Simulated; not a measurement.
# SiC (Moissanite 3C) (F-43m): notebook, part 2 of 2

Earlier steps stand in the parts before.

## (3) Single point, HISS, 9.73 Å³/atom (volume scaled by 0.94)

Input file input.yaml:

```yaml
crystal:
  lattice:
    - [0.0, 2.1345181309, 2.1345181309]
    - [2.1345181309, 0.0, 2.1345181309]
    - [2.1345181309, 2.1345181309, 0.0]
  atoms:
    - { symbol: Si, position: [0.0, 0.0, 0.0] }
    - { symbol: C, position: [0.75, 0.75, 0.75] }
hamiltonian:
  xc: hiss
  pseudopotentials: { kind: paw }
kpoints:
  mp_grid: { grid: [5, 5, 5] }
scf:
  occupations: { method: fermi_dirac, width: 0.05 }
  exx: { singularity: none }
output:
  forces: true
  stress: true
  eigenvalues: true
  write_density: true
  write_potential: true
  elf: true
  volumetric_format: npy
```

Potentials or basis: built-in PAW.

Started as:

```console
$ dft run input.yaml --threads 2 --pin off --max-ram 5632MiB --backend cpu --events-out ev --progress --plain --runs-dir out
```

Wall time 4.1 s (2 threads of Intel Xeon 6975P-C (Granite Rapids), shared host); peak memory 0.54 GiB.

It converged, with:

| Item | Value |
| --- | --- |
| Free energy | -889.0772 eV |
| Pressure | 11.1 GPa |
| Band gap on the k mesh | 3.28 eV, indirect (least direct gap 6.86 eV) |

Caveat: the k mesh is coarse (spacing up to 0.51 Å⁻¹), so the values aren't converged, least of all with exact exchange; odd divisions of the mesh miss points on the zone boundary, where band edges often lie, so the gap on the mesh can be too wide; the PAW data sets come from PBE, with cores solved anew for the run's functional, which leaves a small shift of forces and pressure; the thresholds are loose for stress.

## (4) Single point, HISS, 9.93 Å³/atom (volume scaled by 0.96)

Input file input.yaml:

```yaml
crystal:
  lattice:
    - [0.0, 2.149550444, 2.149550444]
    - [2.149550444, 0.0, 2.149550444]
    - [2.149550444, 2.149550444, 0.0]
  atoms:
    - { symbol: Si, position: [0.0, 0.0, 0.0] }
    - { symbol: C, position: [0.75, 0.75, 0.75] }
hamiltonian:
  xc: hiss
  pseudopotentials: { kind: paw }
kpoints:
  mp_grid: { grid: [5, 5, 5] }
scf:
  occupations: { method: fermi_dirac, width: 0.05 }
  exx: { singularity: none }
output:
  forces: true
  stress: true
  eigenvalues: true
```

Started as:

```console
$ dft run input.yaml --threads 2 --pin off --max-ram 5632MiB --backend cpu --events-out ev --progress --plain --runs-dir out
```

Wall time 3.5 s (2 threads of Intel Xeon 6975P-C (Granite Rapids), shared host); peak memory 0.51 GiB.

It converged, with:

- Free energy: -889.0983 eV
- Pressure: 5.3 GPa
- Band gap on the k mesh: 3.28 eV, indirect (least direct gap 6.81 eV)

Caveat: the k mesh is coarse (spacing up to 0.51 Å⁻¹), so the values aren't converged, least of all with exact exchange; odd divisions of the mesh miss points on the zone boundary, where band edges often lie, so the gap on the mesh can be too wide; the PAW data sets come from PBE, with cores solved anew for the run's functional, which leaves a small shift of forces and pressure; the thresholds are loose for stress.

## (5) Single point, HISS, 10.14 Å³/atom (volume scaled by 0.98)

input.yaml, as its differences from that of step 4:

```diff
@@ -2,5 +2,5 @@
   lattice:
-    - [0.0, 2.149550444, 2.149550444]
-    - [2.149550444, 0.0, 2.149550444]
-    - [2.149550444, 2.149550444, 0.0]
+    - [0.0, 2.1643753983, 2.1643753983]
+    - [2.1643753983, 0.0, 2.1643753983]
+    - [2.1643753983, 2.1643753983, 0.0]
   atoms:
@@ -20 +20,5 @@
   eigenvalues: true
+  write_density: true
+  write_potential: true
+  elf: true
+  volumetric_format: npy
```

Started as:

```console
$ dft run input.yaml --threads 2 --pin off --max-ram 5632MiB --backend cpu --events-out ev --progress --plain --runs-dir out
```

Run time: 4 s. Hardware: 2 threads of Intel Xeon 6975P-C (Granite Rapids), shared host; peak memory 0.55 GiB.

Results (log left out):

```
Free energy            : -889.1052 eV
Pressure               : 0.1 GPa
Band gap on the k mesh : 3.28 eV, indirect (least direct gap 6.77 eV)
```

Caveat: the k mesh is coarse (spacing up to 0.50 Å⁻¹), so the values aren't converged, least of all with exact exchange; odd divisions of the mesh miss points on the zone boundary, where band edges often lie, so the gap on the mesh can be too wide; the PAW data sets come from PBE, with cores solved anew for the run's functional, which leaves a small shift of forces and pressure; the thresholds are loose for stress.

## (6) Single point, HISS, 10.35 Å³/atom

Input file input.yaml:

```yaml
crystal:
  lattice:
    - [0.0, 2.179, 2.179]
    - [2.179, 0.0, 2.179]
    - [2.179, 2.179, 0.0]
  atoms:
    - { symbol: Si, position: [0.0, 0.0, 0.0] }
    - { symbol: C, position: [0.75, 0.75, 0.75] }
hamiltonian:
  xc: hiss
  pseudopotentials: { kind: paw }
kpoints:
  mp_grid: { grid: [5, 5, 5] }
scf:
  occupations: { method: fermi_dirac, width: 0.05 }
  exx: { singularity: none }
output:
  forces: true
  stress: true
  eigenvalues: true
```

Potentials or basis: built-in PAW.

Started as:

```console
$ dft run input.yaml --threads 2 --pin off --max-ram 5632MiB --backend cpu --events-out ev --progress --plain --runs-dir out
```

Wall time 4.1 s (2 threads of Intel Xeon 6975P-C (Granite Rapids), shared host); peak memory 0.55 GiB.

It converged, with:

```
Free energy            : -889.0990 eV
Pressure               : -4.7 GPa
Band gap on the k mesh : 3.28 eV, indirect (least direct gap 6.72 eV)
```

Caveat: the k mesh is coarse (spacing up to 0.50 Å⁻¹), so the values aren't converged, least of all with exact exchange; odd divisions of the mesh miss points on the zone boundary, where band edges often lie, so the gap on the mesh can be too wide; the PAW data sets come from PBE, with cores solved anew for the run's functional, which leaves a small shift of forces and pressure; the thresholds are loose for stress.

## (7) Single point, HISS, 10.55 Å³/atom (volume scaled by 1.02)

input.yaml, as its differences from that of step 6:

```diff
@@ -2,5 +2,5 @@
   lattice:
-    - [0.0, 2.179, 2.179]
-    - [2.179, 0.0, 2.179]
-    - [2.179, 2.179, 0.0]
+    - [0.0, 2.1934308841, 2.1934308841]
+    - [2.1934308841, 0.0, 2.1934308841]
+    - [2.1934308841, 2.1934308841, 0.0]
   atoms:
@@ -20 +20,5 @@
   eigenvalues: true
+  write_density: true
+  write_potential: true
+  elf: true
+  volumetric_format: npy
```

Started as:

```console
$ dft run input.yaml --threads 2 --pin off --max-ram 5632MiB --backend cpu --events-out ev --progress --plain --runs-dir out
```

Wall time 4.4 s (2 threads of Intel Xeon 6975P-C (Granite Rapids), shared host); peak memory 0.57 GiB.

The run converged. Its results:

```
Free energy            : -889.0810 eV
Pressure               : -9.1 GPa
Band gap on the k mesh : 3.27 eV, indirect (least direct gap 6.68 eV)
```

Caveat: the k mesh is coarse (spacing up to 0.50 Å⁻¹), so the values aren't converged, least of all with exact exchange; odd divisions of the mesh miss points on the zone boundary, where band edges often lie, so the gap on the mesh can be too wide; the PAW data sets come from PBE, with cores solved anew for the run's functional, which leaves a small shift of forces and pressure; the thresholds are loose for stress.

## (8) Single point, HISS, 10.76 Å³/atom (volume scaled by 1.04)

Input file input.yaml:

```yaml
crystal:
  lattice:
    - [0.0, 2.2076743409, 2.2076743409]
    - [2.2076743409, 0.0, 2.2076743409]
    - [2.2076743409, 2.2076743409, 0.0]
  atoms:
    - { symbol: Si, position: [0.0, 0.0, 0.0] }
    - { symbol: C, position: [0.75, 0.75, 0.75] }
hamiltonian:
  xc: hiss
  pseudopotentials: { kind: paw }
kpoints:
  mp_grid: { grid: [5, 5, 5] }
scf:
  occupations: { method: fermi_dirac, width: 0.05 }
  exx: { singularity: none }
output:
  forces: true
  stress: true
  eigenvalues: true
```

Started as:

```console
$ dft run input.yaml --threads 2 --pin off --max-ram 5632MiB --backend cpu --events-out ev --progress --plain --runs-dir out
```

Run time: 4.6 s. Hardware: 2 threads of Intel Xeon 6975P-C (Granite Rapids), shared host; peak memory 0.58 GiB.

It converged, with:

```
Free energy            : -889.0523 eV
Pressure               : -13.0 GPa
Band gap on the k mesh : 3.26 eV, indirect (least direct gap 6.63 eV)
```

Caveat: the k mesh is coarse (spacing up to 0.49 Å⁻¹), so the values aren't converged, least of all with exact exchange; odd divisions of the mesh miss points on the zone boundary, where band edges often lie, so the gap on the mesh can be too wide; the PAW data sets come from PBE, with cores solved anew for the run's functional, which leaves a small shift of forces and pressure; the thresholds are loose for stress.

## (9) Single point, HISS, 10.97 Å³/atom (volume scaled by 1.06)

input.yaml, as its differences from that of step 8:

```diff
@@ -2,5 +2,5 @@
   lattice:
-    - [0.0, 2.2076743409, 2.2076743409]
-    - [2.2076743409, 0.0, 2.2076743409]
-    - [2.2076743409, 2.2076743409, 0.0]
+    - [0.0, 2.2217363401, 2.2217363401]
+    - [2.2217363401, 0.0, 2.2217363401]
+    - [2.2217363401, 2.2217363401, 0.0]
   atoms:
@@ -20 +20,5 @@
   eigenvalues: true
+  write_density: true
+  write_potential: true
+  elf: true
+  volumetric_format: npy
```

Potentials or basis: built-in PAW.

Started as:

```console
$ dft run input.yaml --threads 2 --pin off --max-ram 5632MiB --backend cpu --events-out ev --progress --plain --runs-dir out
```

Wall time 4.6 s (2 threads of Intel Xeon 6975P-C (Granite Rapids), shared host); peak memory 0.61 GiB.

The run converged. Its results:

| Property | Result |
| --- | --- |
| Free energy | -889.0141 eV |
| Pressure | -16.6 GPa |
| Band gap on the k mesh | 3.26 eV, indirect (least direct gap 6.59 eV) |

Caveat: the k mesh is coarse (spacing up to 0.49 Å⁻¹), so the values aren't converged, least of all with exact exchange; odd divisions of the mesh miss points on the zone boundary, where band edges often lie, so the gap on the mesh can be too wide; the PAW data sets come from PBE, with cores solved anew for the run's functional, which leaves a small shift of forces and pressure; the thresholds are loose for stress.

## (10) Equation of state, HISS

No new run: the results of the series are fitted here.

What came out:

| Property | Result |
| --- | --- |
| Equilibrium volume | 10.14 Å³/atom |
| Bulk modulus | 246 GPa |
| Pressure derivative of the bulk modulus | 3.9 (rough: it moves with the points fitted) |

Energy against volume, from the lowest point:
| volume (Å³/atom) | energy (meV/atom) |
| --- | --- |
| 9.725 | 14.00 |
| 9.932 | 3.49 |
| 10.139 | 0.00 |
| 10.346 | 3.13 |
| 10.553 | 12.10 |
| 10.760 | 26.47 |
| 10.967 | 45.57 |

Caveat: the k mesh is coarse (spacing up to 0.50 Å⁻¹), so the values aren't converged, least of all with exact exchange; the PAW data sets were made with another functional, which shifts forces and pressure a little.

## (11) Against experiment

Step 2. Measured gap of SiC: 2.4 eV (indirect; quoted in “Insight into the structural, elastic and electronic properties of a new orthorhombic 6O-SiC polytype”, 2020, pmc:7200658). This calculation gives 2.75 eV (+0.35 eV). The value is that of HISS, without temperature or zero-point motion.
